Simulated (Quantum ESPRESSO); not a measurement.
BeSe under changes of volume

One of the cells (16.290 Å³/atom); the others are scaled copies at fixed shape and fractional positions:

```
CELL_PARAMETERS angstrom
0.00000 2.53500 2.53500
2.53500 0.00000 2.53500
2.53500 2.53500 0.00000
ATOMIC_POSITIONS crystal
Se 0.75000 0.75000 0.75000
Be 0.00000 0.00000 0.00000
```

| Property | Result |
| --- | --- |
| Program | Quantum ESPRESSO 7.5 |
| Functional | LDA |
| Potentials or basis | GBRV 1.5 LDA |
| Cutoff | 612 eV |
| Density cutoff | 4898 eV |
| k mesh | 9 × 9 × 9 |
| Occupations | fermi-dirac, width 0.05 eV |
| Spin | no spin polarisation |

| volume (Å³/atom) | energy over the lowest point (meV/atom) | pressure (GPa) | gap on the mesh (eV) |
| --- | --- | --- | --- |
| 15.313 | 22.33 | 6.8 | 2.32 |
| 15.639 | 10.72 | 4.6 | 2.37 |
| 15.965 | 3.41 | 2.6 | 2.41 |
| 16.290 | 0.00 | 0.7 | 2.46 |
| 16.616 | ? | ? | ? |
| 16.942 | 3.48 | -2.4 | 2.54 |
| 17.268 | 9.75 | -3.8 | 2.58 |

Problem. What does the run at 16.616 Å³/atom give?

Solution. Energy over the lowest point 0.12 meV/atom; pressure -0.9 GPa; gap on the mesh 2.50 eV.

Worked out: A Birch-Murnaghan fit of order 3 (a polynomial in V^(-2/3)) to the other rows has its minimum at 16.44 Å³/atom with B0 = V·E''(V) = 84 GPa and B' = 3.8. It gives 0.13 meV/atom at 16.616 Å³/atom, against the run's 0.12, and -dE/dV = -0.9 GPa, against -0.9. A straight line through the other rows of the gap, of slope 2.16 eV per unit of ln V, gives 2.50 eV, against the run's 2.50.

Energies are extrapolated to zero smearing.

Caveats: an odd mesh through Γ misses points on the zone boundary, where band edges often lie. Spin-orbit coupling on Se is left out.

Timing: 7 timed runs behind this (LDA single point; inputs of 2 atoms) needed 4.5 to 5.2 s of wall time each (median 5 s), on 2 MPI ranks of Intel Xeon Platinum 8488C (Sapphire Rapids). Launch command: `OMP_NUM_THREADS=1 mpirun -n 2 pw.x -nk 2 -in pw.in > pw.out`. The hosts were shared with other jobs.
